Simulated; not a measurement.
Space group P-1 (No. 2). a = 3.973 Å, b = 3.973 Å, c = 9.867 Å, α = 89.84°, β = 89.92°, γ = 60.02°
| atom | site | symmetry | x | y | z |
| --- | --- | --- | --- | --- | --- |
| In | 2i | 1 | 0.3332 | 0.3341 | 0.8106 |
| Se | 1a | -1 | 0.0000 | 0.0000 | 0.0000 |
| Se | 2i | 1 | 0.3334 | 0.3315 | 0.3237 |

Equation of state of this In2Se3 structure (not necessarily the ground state), with shape and atoms relaxed at each volume where symmetry leaves them free. Computed with an electronic-structure code, DFT r2SCAN, scalar-relativistic, plane waves, PAW.

Settings: cutoff 500 eV, Γ-centred mesh 10×10×4 on the computed 5-atom cell, Gaussian smearing of 0.02 eV; no spin polarisation.

| V (Å³/atom) | E − E(largest V) (meV/atom) | P (GPa) | gap on mesh (eV) |
| --- | --- | --- | --- |
| 25.364 | 4.53 | 1.69 | 0.23 |
| 26.173 | -1.18 | 0.65 | 0.39 |
| 26.983 | -2.70 | 0.00 | 0.54 |
| 27.792 | -1.83 | -0.37 | 0.66 |
| 28.602 | 0.00 | -0.45 | 0.73 |

Task: Fit a third-order Birch–Murnaghan equation to E(V).

Result: V0 = 27.00 Å³/atom, B0 = 15 GPa, B0' = 22.0. B0' is unusual or poorly fixed by this range.

The cell holds layers, and where no dispersion correction was added their binding is poorly described.

Wall-clock times with 5 atoms in the input, where recorded: r2SCAN cell relaxation, 2.9 min; r2SCAN fixed-volume relaxation (4 runs), 2.6 to 4.2 min each. They ran on one thread of AMD EPYC 9R45 (Zen 5). This isn't a like-for-like benchmark. The hosts were shared, so the times are rough. The program was a development build.
